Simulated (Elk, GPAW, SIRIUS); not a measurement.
# Nb: 3 runs at one level of theory

```xyz
1
Lattice="-1.6640 1.6640 1.6640 1.6640 -1.6640 1.6640 1.6640 1.6640 -1.6640" Properties=species:S:1:pos:R:3 pbc="T T T"
Nb    0.0000    0.0000    0.0000
```

Alike in all runs: task equation of state; functional PBE; k mesh 11 × 11 × 11; occupations fermi-dirac, width 0.05 eV; no spin polarisation; no spin-orbit coupling.

```csv
program and potentials,plane-wave cutoff (eV),notes,equilibrium volume (Å³/atom),bulk modulus (GPa)
"SIRIUS, all-electron FP-LAPW, apw+lo standard",-,-,18.20,170.8
"GPAW, GPAW PAW data sets (gpaw-data 1.2.1), other valence",600,-,18.30,176.2
"Elk, all-electron APW+lo, large basis",-,-,18.21,171.5
```

The equilibrium volume spans 18.20 (SIRIUS, all-electron FP-LAPW, apw+lo standard) to 18.30 Å³/atom (GPAW, GPAW PAW data sets (gpaw-data 1.2.1), other valence), with all-electron results at 18.20 to 18.21. The bulk modulus spans 170.8 (SIRIUS, all-electron FP-LAPW, apw+lo standard) to 176.2 GPa (GPAW, GPAW PAW data sets (gpaw-data 1.2.1), other valence), with all-electron results at 170.8 to 171.5. For a metal such a mesh isn't converged, which the comparison doesn't need.

The functional is the same throughout but for its coding, so the spread measures potentials, basis and numerics; runs on potential files found faulty are left out.

Wall-clock times: PBE equation of state in GPAW, 83 s on one thread of Arm Neoverse V1. The times give a sense of scale. The hosts were shared, so the times are rough.
